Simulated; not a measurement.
# BP: response to strain

Aim: deform BP (xy engineering shear strain of +1 %) and compute stress, forces and field gradients with LAPW, PAW and all-electron datasets made for the crystal.

Program: an electronic-structure code. Level of theory: DFT PBE, scalar-relativistic. These are calculated values, not measurements.

## (1) The starting structure

It takes space group F-43m (No. 216, cubic). Conventional cell: a = 4.538 Å, b = 4.538 Å, c = 4.538 Å, α = 90.00°, β = 90.00°, γ = 90.00°. B (site symmetry -43m) is surrounded by 4 P at 1.97 Å. Around P (site symmetry -43m) lie 4 B at 1.97 Å.

Coordinates:

```
B P
1.0
     0.00000    2.26900    2.26900
     2.26900    0.00000    2.26900
     2.26900    2.26900    0.00000
B P
1 1
Direct
  0.00000 0.00000 0.00000
  0.75000 0.75000 0.75000
```

Atoms are numbered in the order of the input: B1, P2.

## (2) After the deformation

Space group F-43m before, Imm2 after.

## (3) LAPW, all electrons

The input, input.yaml:

```yaml
crystal:
  lattice:
    - [0.011345, 2.269, 2.269]
    - [2.269, 0.011345, 2.269]
    - [2.280345, 2.280345, 0.0]
  atoms:
    - { symbol: B, position: [0.0, 0.0, 0.0] }
    - { symbol: P, position: [0.75, 0.75, 0.75] }
kpoints:
  mp_grid: { grid: [15, 15, 15] }
scf:
  occupations: { method: fermi_dirac, width: 0.05 }
hamiltonian:
  xc: pbe
  pseudopotentials: { kind: all_electron, lapw: { basis_error: 0.001 } }
output:
  forces: true
  stress: true
  eigenvalues: true
```

Log, cut to the lines that bear on the results:

```text
LAPW: plane waves up to 8.618 Å⁻¹, error target 1.0e-3 eV per atom; small_component_spin mean_spin; B in spheres of 0.904 Å, 5 of its electrons in bands, Dirac shells []; P in spheres of 1.054 Å, 13 of its electrons in bands, Dirac shells []
[...]
Pseudopotentials: kind: all_electron
Pseudopotential: B, LAPW, valence charge 5, Koelling and Harmon's equation, gaussian nucleus
Pseudopotential: P, LAPW, valence charge 13, Koelling and Harmon's equation, gaussian nucleus
Functional definition: PBE
[...]
Crystal: 2 atoms, lattice volume = 23.363 Å³
Basis set: ecut = 282.934372569216 eV, 259 PW (Γ), exchange–correlation at level 2
Bands: 13, of which v1, the nominal top of the filled ones, is band 9 counted from 1 (8 counted from 0)
Symmetry: 4 space group operations
Space group: Imm2 (ITA 44), of the structure as read, at distance tolerance 2.9e-5 Å
k-points: 512 of 3375 (time reversal used)
[...]
SCF iter   1: F=—  HF=-9986.692847 eV  |F-HF|=—  |Δ(HF+E_count)|=         —  Δρ=8.58e-2  dr2=1.93e0  ethr=1.07e-2  ⟨swp⟩=2.0  Hψ=49455  notcnv=0
[...]
the basis was enlarged: its passes take 144.9 KiB over the memory plan, 1 of 1 planned eigensolver slots
[...]
SCF iter   6: F=-9986.020033 eV  HF=-9986.020033 eV  |F-HF|=7.94e-8  |Δ(HF+E_count)|=   3.49e-6  Δρ=1.62e-5  dr2=3.23e-8  ethr=1.63e-8  ⟨swp⟩=3.0  Hψ=18019  notcnv=0
[...]
SCF converged after 6 iterations
Free energy (F): -9986.020033 eV
[...]
E sigma→0 (E₀):  -9986.020033 eV
Entropy (-TS):   -0.000000 eV (-0.000 meV/atom)
Fermi energy:    10.808371 eV
[...]
--- Forces (eV/Å), atoms counted from 1 ---
  atom   1  B      0.00000000     0.00000000    -0.07362719
  atom   2  P     -0.00000000    -0.00000000     0.07362945
[...]
--- Stress (GPa, compression-positive) ---
        1.116029      -2.063415      -0.000000
       -2.063415       1.116029      -0.000000
       -0.000000      -0.000000       1.098026
  P = ⅓ Tr σ = 1.1100 GPa (11.100 kbar)
--- Band table (eV; the first three rows and the last of 512) ---
  k-point 0: bands = ["-162.7709", "-158.1669", "-108.6443", "-108.6432", "-108.6421", "-5.2576", "10.1877", "10.1986", "10.2128", "13.5050", "13.6020", "13.7098", "17.5849"]
[...]
```

Run time: 65 s. Hardware: 1 thread, shared host.

In short: pressure 1.11 GPa; gap on the k mesh 1.23 eV (an odd mesh misses the zone boundary); largest force 0.074 eV/Å.

## (4) PAW with frozen cores

input.yaml: that of step 3 with these lines changed.

```diff
@@ -14,3 +14,3 @@
   xc: pbe
-  pseudopotentials: { kind: all_electron, lapw: { basis_error: 0.001 } }
+  pseudopotentials: { kind: paw }
 output:
@@ -19 +19,2 @@
   eigenvalues: true
+  efg: { contact_densities: true }
```

Log:

```text
Engine: dft
Pseudopotentials: kind: paw
Pseudopotential: B, paw, valence charge 3, recommended cutoff 420 eV (normal)
Pseudopotential: P, paw, valence charge 5, recommended cutoff 420 eV (normal)
[... 1 set-up line as earlier in the session ...]
  parameter kappa = 0.804
  parameter beta = 0.06672455060314922
  exchange = pbe_x(kappa = kappa, mu = beta*pi^2/3)
  correlation = pbe_c(beta = beta)
Crystal: 2 atoms, lattice volume = 23.363 Å³
Basis set: ecut = 420 eV, 459 PW (Γ), exchange–correlation on 48×48×48 points (8 copies of the dense FFT grid, shifted against one another)
Bands: 8, of which v1, the nominal top of the filled ones, is band 4 counted from 1 (3 counted from 0)
[... 2 set-up lines as earlier in the session ...]
k-points: 512 of 3375 (time reversal used)
Non-local potential: B, projectors of the file, l = 0: 2, l = 1: 2, l = 2: 1
Non-local potential: P, projectors of the file, l = 0: 2, l = 1: 2, l = 2: 2
PAW form: soft (Blöchl's): semilocal exchange-correlation on the pseudo side does not see the compensation charge
PAW one-centre angular grid: B, 110 points (default); XC on 64 Gauss nodes
PAW one-centre angular grid: P, 110 points (default); XC on 64 Gauss nodes
Initial density: superposition of atomic densities (neutral atoms: chi_scale 0, normalization atom), corrected by the library's trained network
Initial wavefunctions: pseudopotential atomic-orbital guess
Functional: x = pbe(κ = 0.804, μ = 0.2195149727645171), c = pbe(β = 0.06672455060314922)
SCF iter   1: F=—  HF=-912.445115 eV  |F-HF|=—  |Δ(HF+E_count)|=         —  Δρ=1.59e-3  dr2=5.23e-4  ethr=1.77e-3  ⟨swp⟩=6.1  Hψ=38348  notcnv=0
preconditioner: auto → none  [insulator: Δε(μ)=1.219 eV  Ē_g=12.798 eV  σ=0.050 eV  W_gap=1.00  n_scr=0 (ndim 8)  ℏωp=21.7 eV  f_vac=0.000  D(μ)=0.00/eV (n_scr^D=0)  ε∞_Penn≈3.9]
SCF iter   2: F=—  HF=-912.445253 eV  |F-HF|=—  |Δ(HF+E_count)|=   1.38e-4  Δρ=8.80e-4  dr2=1.78e-4  ethr=6.54e-6  ⟨swp⟩=2.3  Hψ=10232  notcnv=0
SCF iter   3: F=—  HF=-912.445219 eV  |F-HF|=—  |Δ(HF+E_count)|=   3.43e-5  Δρ=4.11e-4  dr2=1.86e-5  ethr=2.22e-6  ⟨swp⟩=2.0  Hψ=5816  notcnv=0
SCF iter   4: F=—  HF=-912.445241 eV  |F-HF|=—  |Δ(HF+E_count)|=   2.25e-5  Δρ=1.31e-4  dr2=5.01e-6  ethr=2.33e-7  ⟨swp⟩=2.0  Hψ=6146  notcnv=0
SCF iter   5: F=—  HF=-912.445240 eV  |F-HF|=—  |Δ(HF+E_count)|=   1.23e-6  Δρ=3.73e-5  dr2=4.09e-7  ethr=6.27e-8  ⟨swp⟩=2.0  Hψ=5738  notcnv=0
SCF iter   6: F=-912.445240 eV  HF=-912.445240 eV  |F-HF|=2.43e-8  |Δ(HF+E_count)|=   1.04e-7  Δρ=1.07e-5  dr2=3.38e-8  ethr=1.25e-9  ⟨swp⟩=5.2  Hψ=20927  notcnv=0
SCF 1 converged in 6 iterations: F = -912.445240 eV  dr2 = 3.38e-8
SCF converged after 6 iterations
Free energy (F): -912.445240 eV
Harris-Foulkes:  -912.445240 eV  (|F-HF|=2.43e-8)
Internal energy: -912.445240 eV  (E = F + TS)
E sigma→0 (E₀):  -912.445240 eV
Entropy (-TS):   -0.000000 eV (-0.000 meV/atom)
Fermi energy:    9.871495 eV
--- Per-component energies (eV) ---
  E_band       = 22.181868
  E_kinetic    = 121.697493
  E_local      = -67.913706  (includes V_loc(G=0)·N_el)
  E_nonlocal   = 45.028347
  E_hartree    = 17.054576
  E_xc         = -94.859650
  E_vxc        = -100.531972  (∫ρ·V_xc dr)
  E_paw        = -647.963513  (= ΣΔE_a)
  E_vpaw       = -10.207715  (= ΣTr[D̂ρ^β])
  E_aug_tail   = 0.000001  (compensation charges beyond the density's cutoff)
  E_ewald      = -285.488788
  E_smearing   = -0.000000  (= −TS)
  E_closure    = -0.000000  (closes the sum)
  Σ components = -912.445240   (vs F -912.445240, Δ=0.00e0)
--- Forces (eV/Å), atoms counted from 1 ---
  atom   1  B      0.00000000     0.00000000    -0.07380342
  atom   2  P     -0.00000000    -0.00000000     0.07380068
  max |Σ_I F_I| component: 2.74e-6 eV/Å
--- Stress (GPa, compression-positive) ---
        1.156567      -2.064773      -0.000000
       -2.064773       1.156567      -0.000000
       -0.000000      -0.000000       1.138570
  P = ⅓ Tr σ = 1.1506 GPa (11.506 kbar)
--- PAW observables at the nuclei: V_zz in 10²¹ V/m², potentials from the cell's mean, atoms counted from 1 ---
  atom   1  B  V_zz =    -0.055198   η = 0.9814   by run symmetry: allowed
            electrostatic potential = -326.091116 V   contact ρ = 486.107520 e/Å³
  atom   2  P  V_zz =    -0.243182   η = 0.9985   by run symmetry: allowed
            electrostatic potential = -1495.539288 V   contact ρ = 16015.874905 e/Å³
--- Band table (eV; the first three rows and the last of 512) ---
  k-point 0: bands = ["-6.1927", "9.2522", "9.2633", "9.2775", "12.5667", "12.6636", "12.7713", "16.6419"]
  k-point 1: bands = ["-6.1132", "8.5908", "9.1212", "9.1396", "12.7982", "12.9136", "12.9611", "16.8711"]
  k-point 2: bands = ["-5.8760", "7.1852", "8.7972", "8.8144", "13.1982", "13.3068", "13.4068", "17.5063"]
  k-point 511: bands = ["-1.3171", "0.7168", "4.8920", "5.1244", "10.6736", "11.3833", "21.1444", "21.1673"]
```

It took 12 s on 1 thread, shared host.

Read from it: pressure 1.15 GPa; gap on the k mesh 1.22 eV (an odd mesh misses the zone boundary); largest force 0.074 eV/Å; Vzz B1 -0.06 (η = 0.98), P2 -0.24 (η = 1.00) (10²¹ V/m²).

## (5) All-electron PAW on datasets made for the crystal

input.yaml: that of step 4 with these lines changed.

```diff
@@ -14,3 +14,3 @@
   xc: pbe
-  pseudopotentials: { kind: paw }
+  pseudopotentials: { kind: all_electron, datasets: crystal }
 output:
```

Log, cut to the lines that bear on the results:

```text
[...]
[... 1 set-up line as earlier in the session ...]
Pseudopotential: B, paw, valence charge 3, recommended cutoff 280 eV (normal), Koelling and Harmon's equation, gaussian nucleus
Pseudopotential: P, paw, valence charge 13, recommended cutoff 280 eV (normal), Koelling and Harmon's equation, gaussian nucleus
[... 1 set-up line as earlier in the session ...]
[...]
Crystal: 2 atoms, lattice volume = 23.363 Å³
Basis set: ecut = 280 eV, 259 PW (Γ), exchange–correlation on 40×40×40 points (8 copies of the dense FFT grid, shifted against one another)
Bands: 8, of which v1, the nominal top of the filled ones, is band 4 counted from 1 (3 counted from 0)
[... 2 set-up lines as earlier in the session ...]
k-points: 512 of 3375 (time reversal used)
[...]
--- Forces (eV/Å), atoms counted from 1 ---
  atom   1  B      0.00000000     0.00000000    -0.07363675
  atom   2  P     -0.00000000    -0.00000000     0.07363220
[...]
--- Stress (GPa, compression-positive) ---
        1.108489      -2.063398      -0.000000
       -2.063398       1.108489      -0.000000
       -0.000000      -0.000000       1.090505
  P = ⅓ Tr σ = 1.1025 GPa (11.025 kbar)
  It holds what live shells' own plane waves past their cutoff add
--- PAW observables at the nuclei: V_zz in 10²¹ V/m², potentials from the cell's mean, atoms counted from 1 ---
  atom   1  B  V_zz =    -0.055656   η = 0.9821   by run symmetry: allowed
            electrostatic potential = -326.129507 V   contact ρ = 486.126851 e/Å³
  atom   2  P  V_zz =    -0.241950   η = 0.9987   by run symmetry: allowed
            electrostatic potential = -1495.351231 V   contact ρ = 16028.812200 e/Å³
--- Band table (eV; the first three rows and the last of 512) ---
  k-point 0: bands = ["-5.2574", "10.1876", "10.1986", "10.2127", "13.5050", "13.6020"]
[...]
```

It took 32 s on 1 thread, shared host.

This run gives: pressure 1.10 GPa; gap on the k mesh 1.23 eV (an odd mesh misses the zone boundary); largest force 0.074 eV/Å; Vzz B1 -0.06 (η = 0.98), P2 -0.24 (η = 1.00) (10²¹ V/m²).

## (6) Side by side

Stress (GPa, compression positive):

| method | xx | yy | zz | yz | xz | xy |
| --- | --- | --- | --- | --- | --- | --- |
| LAPW | 1.12 | 1.12 | 1.10 | 0.00 | 0.00 | -2.06 |
| PAW | 1.16 | 1.16 | 1.14 | 0.00 | 0.00 | -2.06 |
| crystal datasets | 1.11 | 1.11 | 1.09 | 0.00 | 0.00 | -2.06 |

Forces (eV/Å):

| atom | LAPW x | LAPW y | LAPW z | PAW x | PAW y | PAW z | crystal datasets x | crystal datasets y | crystal datasets z |
| --- | --- | --- | --- | --- | --- | --- | --- | --- | --- |
| B1 | 0.000 | 0.000 | -0.074 | 0.000 | 0.000 | -0.074 | 0.000 | 0.000 | -0.074 |
| P2 | 0.000 | 0.000 | 0.074 | 0.000 | 0.000 | 0.074 | 0.000 | 0.000 | 0.074 |

| method | pressure (GPa) | gap on the k mesh (eV) | largest force (eV/Å) | Vzz B1 (10²¹ V/m²) | Vzz P2 (10²¹ V/m²) | SCF cycles, all passes | time |
| --- | --- | --- | --- | --- | --- | --- | --- |
| LAPW | 1.11 | 1.23 | 0.074 | – | – | 6 | 65 s |
| PAW | 1.15 | 1.22 | 0.074 | -0.06 | -0.24 | 6 | 12 s |
| crystal datasets | 1.10 | 1.23 | 0.074 | -0.06 | -0.24 | 8 | 32 s |

## (7) Results

| quantity | value |
| --- | --- |
| pressure | LAPW 1.11, PAW 1.15, crystal datasets 1.10 GPa |
| largest shear or deviatoric stress (LAPW) | 2.06 GPa |

The largest part of the stress beyond the pressure is 2.06 GPa in size, in the xy component; the atoms are carried along and not relaxed. No run of the undeformed cell stands beside it, so the pressure holds what the given cell had before the change. PAW: stress within 0.04 GPa of LAPW, forces within 1 meV/Å. Crystal datasets: stress within 0.01 GPa of LAPW, forces within 1 meV/Å.
